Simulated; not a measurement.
Crystal: YHg.

```
Hg Y
1.0
     3.68000    0.00000    0.00000
     0.00000    3.68000    0.00000
     0.00000    0.00000    3.68000
Hg Y
1 1
Cartesian
  0.0000 0.0000 0.0000
  1.8400 1.8400 1.8400
```

| Property | Result |
| --- | --- |
| Program | unnamed code |
| Task | relaxation of cell and atoms |
| Functional | r2SCAN |
| Potentials or basis | all-electron LAPW, scalar-relativistic |
| Basis error allowed | 0.001 eV/atom |
| k mesh | 7 × 7 × 7 |
| Occupations | fermi-dirac, width 0.05 eV |
| Spin | no spin polarisation |

At the start: volume 24.92 Å³/atom.

Question: How do energy, volume and symmetry change on relaxing?

Answer: Over 4 steps the energy falls by 2.2 meV/atom and the volume is 25.41 Å³/atom (+2.0 %); space group Pm-3m (No. 221, to 0.05 Å).

Step by step:
| step | energy change (eV) | largest force (eV/Å) | volume (Å³) |
| --- | --- | --- | --- |
| 1 | 0.0000 | 0.0000 | 49.84 |
| 2 | -0.0019 | 0.0000 | 51.54 |
| 3 | -0.0043 | 0.0000 | 50.82 |
| 4 | -0.0043 | 0.0000 | 50.82 |

Final structure:
```xyz
2
Lattice="3.7041 0.0000 0.0000 0.0000 3.7041 0.0000 0.0000 0.0000 3.7041" Properties=species:S:1:pos:R:3 pbc="T T T"
Hg    0.0000    0.0000    0.0000
Y     1.8521    1.8521    1.8521
```

The r2SCAN cell relaxation behind this (2 atoms in its input) took 28 s (wall time) on one thread of Arm Neoverse V2, with a peak memory of 0.36 GiB. The command was `dft run input.yaml --threads 1 --pin off --max-ram 3072MiB --backend cpu --events-out ev --progress --plain --runs-dir out`. The host was shared, so the time is rough. The program was a development build.
